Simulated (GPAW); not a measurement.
Runs of GPAW 26.7.0 on RbAu. The structure is cubic, space group Pm-3m (No. 221). The conventional cell has a = 4.098 Å, b = 4.098 Å, c = 4.098 Å, α = 90.00°, β = 90.00°, γ = 90.00°. Au (site symmetry m-3m) has 8 Rb at 3.55 Å as nearest neighbours. Rb (site symmetry m-3m) has 8 Au at 3.55 Å as nearest neighbours. 

| task | level | potentials or basis | U | band path | band points | pressure (GPa) |
| --- | --- | --- | --- | --- | --- | --- |
| band structure | PBEsol+U | PAW data sets generated in the run's folder for this functional, pw | Au d U = 2 eV | GXMGRX,MR | 60 | (a) |
| band structure | PBEsol+U | PAW data sets generated in the run's folder for this functional, pw | Au d U = 4 eV | GXMGRX,MR | 60 | -0.4 |
| band structure | PBEsol+U | PAW data sets generated in the run's folder for this functional, pw | Au d U = 3 eV | GXMGRX,MR | 60 | -0.5 |
| band structure | PBEsol+U | PAW data sets generated in the run's folder for this functional, pw | Au d U = 1 eV | GXMGRX,MR | 60 | -0.7 |
| band structure | PBEsol+U | PAW data sets generated in the run's folder for this functional, pw | Au d U = 6 eV | GXMGRX,MR | 60 | -0.3 |
| band structure | PBEsol+U | PAW data sets generated in the run's folder for this functional, pw | Au d U = 8 eV | GXMGRX,MR | 60 | (b) |
| band structure | PBEsol | PAW data sets generated in the run's folder for this functional, pw | - | GXMGRX,MR | 60 | -0.7 |

Alike in all rows: no spin polarisation; cell as given; k mesh 7 × 7 × 7; cutoff (eV) 600; smearing fermi-dirac 0.05 eV.

Problem. Estimate the missing entries.

Solution. (a) -0.6; (b) -0.1.

Caveats: with these Cu and Au data sets, volumes or pressures lay over 1.5 % or 2 GPa off other programs in two to four cells of ten; the U is typed as a test and isn't derived for this compound (some runs); U without spin polarisation on a metal has little footing (some runs).

Wall times with 2 atoms in the input: PBEsol+U band structure (6 runs), 84 s to 1.8 min each; PBEsol band structure, 1.8 min. They ran on one thread of Intel Xeon at 2.5 GHz (Skylake/Cascade Lake). The times give a sense of scale, and aren't a controlled comparison. The hosts were shared with other jobs.
